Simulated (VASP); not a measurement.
# AlHO2 (P1) in VASP: a series of runs, part 2 of 2

VASP 6.6.1. The steps go on from the part before.

## Step 3: Single point, PBE

INCAR reads:

```
PREC     = Accurate       # precision mode
ENCUT    = 520            # plane-wave cutoff, eV
EDIFF    = 1E-6           # SCF threshold, eV
ISMEAR   = -1             # smearing method
SIGMA    = 0.02           # smearing width, eV
LREAL    = Auto         
LASPH    = T              # aspherical terms in the spheres
NELM     = 100            # most SCF steps
ALGO     = Fast           # electronic algorithm
ISIF     = 2              # what is computed and relaxed
LWAVE    = F              # write WAVECAR
LCHARG   = F              # write CHGCAR
GGA      = PE             # functional
NBANDS   = 46             # bands
```

KPOINTS reads:

```
Automatic mesh
0
Gamma
  2 2 2
  0.5 0.5 0.5
```

POSCAR reads:

```
AlHO2
1.0
    2.8315000000     -4.2221000000      0.0000000000
    2.8315000000      4.2221000000      0.0000000000
   -2.8315000000      0.0000000000      4.7128000000
Al H O
4 4 8
Direct
    0.6359379392      0.3739436710      0.0125600492
    0.1110785377      0.8845209005     -0.0013064420
    0.3729810734      0.6189342721      0.4988745544
    0.8807990020      0.1240881236      0.5142136310
    0.8904305912      0.6083505836      0.4798682312
    0.4170964888      0.1188854090      0.5192522492
    0.5889149024      0.8451662939      0.9447924801
    0.1264074016      0.3799741101      0.9700131557
    0.0842812888      0.5795902583      0.6580852147
    0.5838914569      0.0720127709      0.6645081480
    0.0895804676      0.5763875067      0.1504500509
    0.5845060064      0.0734662394      0.1657628162
    0.1714509673      0.1791847965      0.3495720166
    0.6742260541      0.6694516527      0.3410017399
    0.1746599638      0.1621474700      0.8349342217
    0.6798051337      0.6678108654      0.8537438465
```

Potentials or basis: VASP PAW PBE potentials, release 64 (Al, H, O).

Command:

```sh
cat potpaw_PBE.64/Al/POTCAR potpaw_PBE.64/H/POTCAR potpaw_PBE.64/O/POTCAR > POTCAR
mpirun -np 1 vasp_std > vasp.out
```

OUTCAR:

```text
PREC = Accurate
   ENCUT = 520
   EDIFF = 1E-6
   ISMEAR = -1
   LREAL = Auto
   LASPH = T
   NELM = 100
   ISIF = 2
   GGA = PE

 ion  position               nearest neighbor table
   1  0.636  0.374  0.013-  14 1.89  16 1.91  12 1.92  11 1.92  15 1.94  10 1.95   2 2.84   2 2.84

   2  0.111  0.885  0.999-  16 1.82  15 1.86  13 1.93  11 1.96   9 1.99  12 2.01   1 2.84   1 2.84
                             4 3.33
   3  0.373  0.619  0.499-  13 1.86   9 1.89  10 1.91  11 1.93  14 1.94  16 2.00   7 2.10   4 2.83
                             4 2.84
   4  0.881  0.124  0.514-  15 1.86  10 1.89  14 1.92  13 1.92   9 1.93  12 1.94   3 2.83   3 2.84
                             2 3.33
   5  0.890  0.608  0.480-   9 1.26  14 1.34
   6  0.417  0.119  0.519-  10 1.13
   7  0.589  0.845  0.945-  16 1.21   3 2.10
   8  0.126  0.380  0.970-  15 1.29  11 1.30
   9  0.084  0.580  0.658-   5 1.26   3 1.89   4 1.93   2 1.99
  10  0.584  0.072  0.665-   6 1.13   4 1.89   3 1.91   1 1.95
  11  0.090  0.576  0.150-   8 1.30   1 1.92   3 1.93   2 1.96
  12  0.585  0.073  0.166-   1 1.92   4 1.94   2 2.01
  13  0.171  0.179  0.350-   3 1.86   4 1.92   2 1.93
  14  0.674  0.669  0.341-   5 1.34   1 1.89   4 1.92   3 1.94
  15  0.175  0.162  0.835-   8 1.29   4 1.86   2 1.86   1 1.94
  16  0.680  0.668  0.854-   7 1.21   2 1.82   1 1.91   3 2.00

  LATTYP: Found a face centered orthorhombic cell.
 ALAT       =     5.6630000000
 B/A-ratio  =     1.4911177821
 C/A-ratio  =     1.6644181529

  Lattice vectors:

 A1 = (   0.0000000000,   4.2221000000,   4.7128000000)
 A2 = (   2.8315000000,   0.0000000000,   4.7128000000)
 A3 = (   2.8315000000,   4.2221000000,   0.0000000000)

Analysis of symmetry for initial positions (statically):
=====================================================================
 Subroutine PRICEL returns:
 Original cell was already a primitive cell.

 Routine SETGRP: Setting up the symmetry group for a
 face centered orthorhombic supercell.

 Subroutine GETGRP returns: Found  1 space group operations
 (whereof  1 operations were pure point group operations)
 out of a pool of  8 trial point group operations.

The static configuration has the point symmetry C_1 .

Analysis of symmetry for dynamics (positions and initial velocities):
=====================================================================
 Subroutine PRICEL returns:
 Original cell was already a primitive cell.

 Routine SETGRP: Setting up the symmetry group for a
 face centered orthorhombic supercell.

 Subroutine GETGRP returns: Found  1 space group operations
 (whereof  1 operations were pure point group operations)
 out of a pool of  8 trial point group operations.

The dynamic configuration has the point symmetry C_1 .

 Subroutine INISYM returns: Found  1 space group operations
 (whereof  1 operations are pure point group operations),
 and found     1 'primitive' translations

----------------------------------------------------------------------------------------

                                     Primitive cell

  volume of cell :     112.6819

  direct lattice vectors                    reciprocal lattice vectors
[... 61 lines left out ...]

  Shift w.r.t. Gamma in fractional coordinates (k-lattice)
     0.500000000  0.500000000  0.500000000

 Subroutine IBZKPT returns following result:
 ===========================================

 Found      4 irreducible k-points:

 Following reciprocal coordinates:
            Coordinates               Weight
  0.250000  0.250000  0.250000      2.000000
 -0.250000  0.250000  0.250000      2.000000
 -0.250000  0.250000 -0.250000      2.000000
 -0.250000 -0.250000  0.250000      2.000000
   k-points           NKPTS =      4   k-points in BZ     NKDIM =      4   number of bands    NBANDS=     46
   number of dos      NEDOS =    301   number of ions     NIONS =     16
   total plane-waves  NPLWV =  67200
   dimension x,y,z NGX =    40 NGY =   40 NGZ =   42
   dimension x,y,z NGXF=    80 NGYF=   80 NGZF=   84
   ions per type =               4   4   8
   NGX,Y,Z   is equivalent  to a cutoff of  13.08, 13.08, 12.70 a.u.
   NGXF,Y,Z  is equivalent  to a cutoff of  26.16, 26.16, 25.40 a.u.
 SYSTEM =  unknown system
   PREC   = accura    normal or accurate (medium, high low for compatibility)
   ISTART =      0    job   : 0-new  1-cont  2-samecut
   ICHARG =      2    charge: 1-file 2-atom 10-const
   ISPIN  =      1    spin polarized calculation?
   LNONCOLLINEAR =      F non collinear calculations
   LSORBIT =      F    spin-orbit coupling
   LASPH  =      T    aspherical Exc in radial PAW
   ENCUT  =  520.0 eV  38.22 Ry    6.18 a.u.   9.45  9.45 10.22*2*pi/ulx,y,z
   NELM   =    100;   NELMIN=  2; NELMDL= -5     # of ELM steps
   EDIFF  = 0.1E-05   stopping-criterion for ELM
   LREAL  =      T    real-space projection
   EDIFFG = 0.1E-04   stopping-criterion for IOM
   NSW    =      0    number of steps for IOM
[... 5 lines left out ...]
   TEBEG  =    0.0;   TEEND  =   0.0 temperature during run
   PSTRESS=    0.0 pullay stress
   NELECT =      64.0000    total number of electrons
   NUPDOWN=      -1.0000    fix difference up-down
   EMIN   =  10.00;   EMAX   =-10.00  energy-range for DOS
   EFERMI =   0.00;   METHOD = LEGACY
   ISMEAR =    -1;   SIGMA  =   0.02  broadening in eV -4-tet -1-fermi 0-gaus
   EFERMI_NEDOS =   21; number of points for ismear=-14 and -15
   IALGO  =     68    algorithm
   IMIX   =      4    mixing-type and parameters
     AMIX     =   0.40;   BMIX     =  1.00
     AMIX_MAG =   1.60;   BMIX_MAG =  1.00
  volume/ion in A,a.u.               =       7.04        47.53
  Fermi-wavevector in a.u.,A,eV,Ry     =   1.355762  2.562019 25.008741  1.838091
  Thomas-Fermi vector in A             =   2.482822
   LORBIT       =      0    0 simple, 1 ext, 2 COOP (PROOUT), +10 PAW based schemes
   GGA     = PE    functional components
   LHFCALC =     F    Hartree Fock is set to
   AEXX    =    0.0000 exact exchange contribution
   IVDW    =     0    specifies the selected vdW correction
   LEPSILON=     F    determine dielectric tensor
   LRPA    =     F    only Hartree local field effects (RPA)
 non-spin polarized calculation
 RMM-DIIS sequential band-by-band and
  energy-cutoff  :      520.00
  volume of cell :      112.68
 maximum number of plane-waves:      3046
 NGX is ok and might be reduce to    40
   NGX = 19   NGY = 19   NGZ = 21

 number of electron      63.9999997 magnetization

 Free energy of the ion-electron system (eV)
  ---------------------------------------------------
  ext. energy  EPLUGINS =         0.00000000
  ---------------------------------------------------
  free energy    TOTEN  =      -102.88734827 eV

  energy without entropy =     -102.88734827  energy(sigma->0) =     -102.88734827

 E-fermi :   5.5306     XC(G=0): -11.5119

 val. band max:        4.9528183008   @ k =  -0.2500  -0.2500   0.2500
 cond. band min:      12.4993860700   @ k =  -0.2500   0.2500  -0.2500
 fundamental gap:      7.5465677692
 Fermi energy:         5.5305697194

 k-point     1 :       0.2500    0.2500    0.2500
  band No.  band energies     occupation
      1     -13.9263      2.00000
      2     -13.2837      2.00000
      3     -13.0778      2.00000
      4     -12.9240      2.00000
      5     -11.7585      2.00000
      6     -11.5861      2.00000
[... 177 lines left out ...]
     43      17.7407      0.00000
     44      18.0737      0.00000
 [bands above 44 left out]

------------------------ aborting loop because EDIFF is reached ----------------------------------------

  FORCE on cell =-STRESS in cart. coord.  units (eV):
  Direction    XX          YY          ZZ          XY          YZ          ZX
  --------------------------------------------------------------------------------------
  -------------------------------------------------------------------------------------
  Total        6.1631863     -4.8079142     -0.5095619     -0.2210676      0.1718532      0.5009057
  in kB       87.6318125    -68.3617546     -7.2452514     -3.1432695      2.4435102      7.1221721
  external PRESSURE =       4.0082688 kB  Pullay stress =       0.0000000 kB

 VOLUME and BASIS-vectors are now :
 -----------------------------------------------------------------------------
  energy-cutoff  :      520.00
  volume of cell :      112.68
      direct lattice vectors                 reciprocal lattice vectors
     2.831500000 -4.222100000  0.000000000     0.176584849 -0.118424481  0.106094042
     2.831500000  4.222100000  0.000000000     0.176584849  0.118424481  0.106094042
    -2.831500000  0.000000000  4.712800000     0.000000000  0.000000000  0.212188084

 POSITION                                       TOTAL-FORCE (eV/Angst)
 -----------------------------------------------------------------------------------
      2.82392     -1.10617      0.05919        -0.384885     -0.013444      0.501717
     -0.00876      3.26555      4.70664         0.658777     -1.393277      1.508222
      1.39604      1.03844      2.35110        -0.255137     -1.004321     -1.297631
      1.38934     -3.19491      2.42339         0.972748     -0.637002     -2.249665
      2.88505     -1.19097      2.26152        -0.353655      0.479200      1.000716
      0.04737     -1.25908      2.44713        -0.330740     -0.095912      0.318526
[... 8 lines left out ...]
     -1.41045     -0.05283      3.93488         0.307455      1.493302      1.137231
      1.39840     -0.05064      4.02352        -0.223731      2.412573     -0.721937
 -----------------------------------------------------------------------------------
    total drift:                               -0.009563      0.002413     -0.013176

  FREE ENERGIE OF THE ION-ELECTRON SYSTEM (eV)
  ---------------------------------------------------
  free  energy   TOTEN  =      -102.8873482682 eV

  energy  without entropy=     -102.8873482682  energy(sigma->0) =     -102.88734827
```

Run time: 21 s. Hardware: 1 thread of Intel Xeon 6975P-C (Granite Rapids), shared host; peak memory 0.23 GiB.

What came out:

| Property | Result |
| --- | --- |
| Free energy | -102.8873 eV |
| Pressure | 0.4 GPa |
| Largest force | 2.532 eV/Å |
| Band gap on the k mesh | 7.55 eV, indirect (least direct gap 7.60 eV) |

Forces in eV/Å, atoms in the order of the input:
```
Al  -0.385 -0.013  0.502
Al   0.659 -1.393  1.508
Al  -0.255 -1.004 -1.298
Al   0.973 -0.637 -2.250
H   -0.354  0.479  1.001
H   -0.331 -0.096  0.319
H   -0.143 -1.262  2.032
H   -0.322 -0.175  1.400
O   -0.084  1.354 -0.998
O    0.298  1.470 -1.115
O   -0.147 -0.443 -1.196
O    0.126  0.469 -1.700
O    0.013 -1.367  0.233
O   -0.131 -1.288  1.145
O    0.307  1.493  1.137
O   -0.224  2.413 -0.722
```

Caveat: the k mesh is coarse (spacing up to 0.75 Å⁻¹), so the values aren't converged; forces of over 1 eV/Å show positions far from the minimum, so gaps and moduli don't describe the material at rest. A k mesh can miss the band edges.
